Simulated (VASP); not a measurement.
MoW under changes of volume

One of the cells (15.323 Å³/atom); the others are scaled copies at fixed shape and fractional positions:

```xyz
2
Lattice="1.5676 -2.2217 0.0000 1.5676 2.2217 0.0000 0.0000 0.0000 4.3996" Properties=species:S:1:pos:R:3 pbc="T T T"
W     1.5676    0.0000    2.1998
Mo    0.0000    0.0000    0.0000
```

The cell comes from a database or a generator and needn't be the stable form of this composition.

```yaml
Program: VASP 6.6.1
Functional: LDA
Potentials_or_basis: VASP PAW LDA potentials, release 64 (W_sv, Mo_sv)
Cutoff: 520 eV
k_mesh: 8 × 8 × 6
Occupations: fermi-dirac, width 0.05 eV
Spin: no spin polarisation
```

| volume (Å³/atom) | energy over the lowest point (meV/atom) | pressure (GPa) |
| --- | --- | --- |
| 14.710 | 26.02 | 14.0 |
| 15.017 | 6.26 | 6.6 |
| 15.323 | 0.00 | -0.1 |
| 15.630 | 5.86 | -6.0 |
| 15.936 | ? | ? |

**Question.** What does the run at 15.936 Å³/atom give?

**Answer.** Energy over the lowest point 22.56 meV/atom; pressure -11.4 GPa.

Worked out: A Birch-Murnaghan fit of order 2 (a polynomial in V^(-2/3)) to the other rows has its minimum at 15.32 Å³/atom with B0 = V·E''(V) = 317 GPa at fixed shape and positions, which overstates the stiffness. It gives 22.69 meV/atom at 15.936 Å³/atom, against the run's 22.56, and -dE/dV = -11.5 GPa, against -11.4.

Energies are extrapolated to zero smearing.

Run times: 5 timed runs behind this (LDA equation of state; inputs of 2 atoms) needed 20 to 27 s of wall time each (median 23 s), on one MPI rank of Intel Xeon Platinum 8488C (Sapphire Rapids). Launch command: `mpirun -np 1 vasp_std > vasp.out`. The hosts were shared, so the times are rough.
